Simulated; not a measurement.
# HgTe (P3_121): settings compared, part 2 of 2

Earlier steps stand in the parts before.

**3. Relaxation of cell and atoms, r2SCAN**

Contents of input.yaml:

```yaml
crystal:
  lattice:
    - [4.6554375016, 0.0, 0.0]
    - [-2.3277187508, 4.0317271421, 0.0]
    - [0.0, 0.0, 10.42318864]
  atoms:
    - { symbol: Hg, position: [0.68385847, 0.0, 0.3333333333] }
    - { symbol: Hg, position: [0.0, 0.68385847, 0.6666666667] }
    - { symbol: Hg, position: [0.31614153, 0.31614153, 0.0] }
    - { symbol: Te, position: [0.51442905, 0.0, 0.8333333333] }
    - { symbol: Te, position: [0.0, 0.51442905, 0.1666666667] }
    - { symbol: Te, position: [0.48557095, 0.48557095, 0.5] }
hamiltonian:
  xc: r2scan
  pseudopotentials: { kind: paw }
kpoints:
  mp_grid: { grid: [7, 7, 3] }
scf:
  occupations: { method: fermi_dirac, width: 0.05 }
output:
  forces: true
  stress: true
  eigenvalues: true
relax:
  f_tol: 0.01
  max_steps: 40
  cell: { stress_tol: 0.05 }
```

Potentials or basis: built-in PAW.

Launch:

```console
> dft run input.yaml --threads 2 --pin off --max-ram 5632MiB --backend cpu --events-out ev --progress --plain --runs-dir out
```

What it wrote:

```text
Warning: RAYON_NUM_THREADS=2 ignored (pool sized by the plan → 2); use --threads N
Engine: dft, x86_64-unknown-linux-gnu
Pseudopotentials: kind: paw
Pseudopotential: Hg, paw, valence charge 20, recommended cutoff 500 eV (meta_gga), Hg.paw
Pseudopotential: Te, paw, valence charge 16, recommended cutoff 500 eV (meta_gga), Te.paw
Functional definition: r2SCAN
  parameter k0 = 0.174
  parameter k1 = 0.065
  parameter a1 = 4.9479
  exchange = r2scan_x(k0 = k0, k1 = k1, a1 = a1)
  correlation = r2scan_c
Crystal: 6 atoms, lattice volume = 195.638 Å³
Basis set: ecut = 500 eV, 4977 PW (Γ), exchange–correlation on 144×144×320 points (64 copies of the dense FFT grid, shifted against one another)
Bands: 65, of which v1, the nominal top of the filled ones, is band 54 counted from 1 (53 counted from 0)
Symmetry: 6 space group operations
Space group: P3121 (ITA 152), of the structure as read, at distance tolerance 5.8e-5 Å
k-points: 20 of 147 (time reversal used)
[... 139 lines left out ...]
  atom   6  Te     0.00034908     0.00060462     0.00000000
  max |Σ_I F_I| component: 2.93e-17 eV/Å
--- Stress (GPa, compression-positive) ---
       -0.002450       0.000000      -0.000000
        0.000000      -0.002450      -0.000000
       -0.000000      -0.000000       0.000599
  P = ⅓ Tr σ = -0.0014 GPa (-0.014 kbar)
--- Band table (eV; the first three rows and the last of 20) ---
  k-point 0: bands = ["-108.3436", "-108.3436", "-108.3436", "-56.2727", "-56.2727", "-56.2725", "-56.1373", "-56.1372", "-56.1372", "-56.1285", "-56.1285", "-56.1284", "-28.6209", "-28.6209", "-28.6195", "-28.6121", "-28.6119", "-28.6119", "-28.5121", "-28.5121", "-28.5120", "-28.4669", "-28.4667", "-28.4667", "-28.4522", "-28.4522", "-28.4520", "-3.4565", "-2.5526", "-2.5526", "1.2401", "1.2401", "1.5187", "1.5379", "1.5379", "1.6732", "1.7619", "1.7671", "1.7671", "1.9402", "1.9402", "1.9808", "1.9977", "1.9977", "2.0242", "4.2555", "4.2555", "7.0406", "7.0783", "7.4902", "7.4902", "8.5764", "8.5874", "8.5874", "9.7110", "11.3135", "11.3135", "12.2066", "12.2066", "13.0277", "13.7140", "13.7140", "14.4946", "15.7771", "16.1619"]
  k-point 1: bands = ["-108.3436", "-108.3436", "-108.3436", "-56.2727", "-56.2726", "-56.2726", "-56.1373", "-56.1373", "-56.1372", "-56.1286", "-56.1285", "-56.1285", "-28.6212", "-28.6203", "-28.6197", "-28.6120", "-28.6120", "-28.6119", "-28.5121", "-28.5120", "-28.5120", "-28.4669", "-28.4668", "-28.4667", "-28.4523", "-28.4521", "-28.4520", "-3.3411", "-3.0145", "-2.1555", "0.9336", "1.4090", "1.4745", "1.5647", "1.6299", "1.6962", "1.7030", "1.7605", "1.7857", "1.9384", "1.9583", "1.9629", "1.9784", "2.0206", "2.0289", "3.8327", "5.1104", "6.1917", "7.4036", "7.4396", "7.5057", "8.4880", "8.5271", "8.7344", "10.1855", "10.9185", "11.3186", "11.7549", "13.1167", "13.1842", "13.3966", "14.1486", "14.3049", "15.4928", "15.6310"]
  k-point 2: bands = ["-108.3436", "-108.3436", "-108.3436", "-56.2727", "-56.2727", "-56.2725", "-56.1373", "-56.1373", "-56.1373", "-56.1285", "-56.1285", "-56.1285", "-28.6210", "-28.6209", "-28.6193", "-28.6121", "-28.6119", "-28.6119", "-28.5120", "-28.5120", "-28.5119", "-28.4669", "-28.4667", "-28.4667", "-28.4524", "-28.4522", "-28.4519", "-3.3601", "-2.5409", "-2.5130", "1.2162", "1.2285", "1.5300", "1.5679", "1.6249", "1.6859", "1.7661", "1.7767", "1.7887", "1.9276", "1.9445", "1.9762", "2.0068", "2.0284", "2.0303", "4.2475", "4.3486", "5.9976", "6.7778", "7.3816", "7.6061", "7.9655", "8.2932", "8.6149", "10.1460", "11.1858", "11.4198", "12.1316", "12.5860", "13.4030", "13.7405", "13.8935", "14.5602", "15.6102", "15.9455"]
  k-point 19: bands = ["-108.3436", "-108.3436", "-108.3436", "-56.2727", "-56.2726", "-56.2726", "-56.1373", "-56.1373", "-56.1373", "-56.1285", "-56.1285", "-56.1285", "-28.6217", "-28.6201", "-28.6192", "-28.6121", "-28.6119", "-28.6116", "-28.5118", "-28.5118", "-28.5118", "-28.4667", "-28.4666", "-28.4665", "-28.4526", "-28.4522", "-28.4515", "-2.7190", "-2.5941", "-2.3304", "1.0081", "1.5551", "1.6403", "1.6510", "1.6839", "1.7507", "1.7836", "1.8392", "1.9111", "1.9818", "1.9890", "2.0264", "2.0413", "2.0987", "2.2969", "3.9498", "4.0696", "4.4222", "5.7225", "6.1549", "6.5622", "6.7908", "7.1768", "8.0371", "10.4563", "10.8797", "11.3256", "12.9351", "13.2045", "13.8260", "14.3834", "14.8291", "15.1752", "15.8595", "16.4583"]
--- Relaxed structure (6 steps of the walk, 5 accepted, 1 SCFs on fresh bases) ---
  F+E_penalty+E_count = -62468.93213585 eV   max|allowed force component| = 1.886e-3 eV/Å   (the final SCF, on the basis selected at the relaxed cell)
  cell:  # Å, volume = 196.4289 Å³
    - [4.67359733995731, -3.294900432418177e-33, 9.454368983313776e-20]
    - [-2.336798669978655, 4.047454023462408, -4.727184491656888e-20]
    - [2.1167649947308936e-19, 3.9190547925909e-33, 10.384181247051318]
  atoms:
    - { symbol: Hg, position: [0.6901936959487335, 3.585567290874193e-20, 0.33333333333333337] }
    - { symbol: Hg, position: [-3.01946565034384e-20, 0.6901936959487335, 0.6666666666666667] }
    - { symbol: Hg, position: [0.30980630405126647, 0.30980630405126647, -1.8137257306120033e-19] }
    - { symbol: Te, position: [0.51146297223089, 3.5855672908741806e-20, 0.8333333333333333] }
    - { symbol: Te, position: [-5.551869989538368e-17, 0.5114629722308899, 0.16666666666666669] }
    - { symbol: Te, position: [0.48853702776911007, 0.48853702776911007, 0.5000000000000001] }
```

Run time: 3.1 min. Hardware: 2 threads of Intel Xeon at 2.70GHz, shared host; peak memory 0.96 GiB.

What came out:

```
Free energy                            : -62468.9321 eV
Relaxed volume                         : 32.74 Å³/atom
Relaxed cell                           : a = 4.674 Å, b = 4.674 Å, c = 10.384 Å, α = 90.00°, β = 90.00°, γ = 120.00°
Space group after relaxing (to 0.05 Å) : P3_121 (No. 152)
Energy gained by relaxing              : 0.2 meV/atom
Ionic steps                            : 6
Pressure after relaxing                : 0.0 GPa
Band gap on the k mesh                 : 0.98 eV, indirect (least direct gap 1.12 eV)
```

Step by step:
```csv
step,energy change (eV),largest force (eV/Å),volume (Å³)
1,0.0000,0.0323,195.64
2,-0.0009,0.0182,194.86
3,-0.0012,0.0052,195.45
4,-0.0013,0.0045,196.18
5,-0.0013,0.0019,196.43
6,-0.0014,0.0019,196.43
```

Final structure:
```
CELL_PARAMETERS angstrom
4.67360 0.00000 0.00000
-2.33680 4.04745 0.00000
0.00000 0.00000 10.38418
ATOMIC_POSITIONS crystal
Hg 0.69019 0.00000 0.33333
Hg 0.00000 0.69019 0.66667
Hg 0.30981 0.30981 0.00000
Te 0.51146 0.00000 0.83333
Te 0.00000 0.51146 0.16667
Te 0.48854 0.48854 0.50000
```

Caveat: odd divisions of the mesh miss points on the zone boundary, where band edges often lie, so the gap on the mesh can be too wide; the plane-wave basis is chosen anew once the cell has moved, so the energies of steps on either side of that aren't comparable; spin-orbit coupling is left out, which moves the levels of the heavy elements; the PAW data sets come from PBE, with cores solved anew for the run's functional, which leaves a small shift of forces and pressure. A k mesh can miss the band edges.
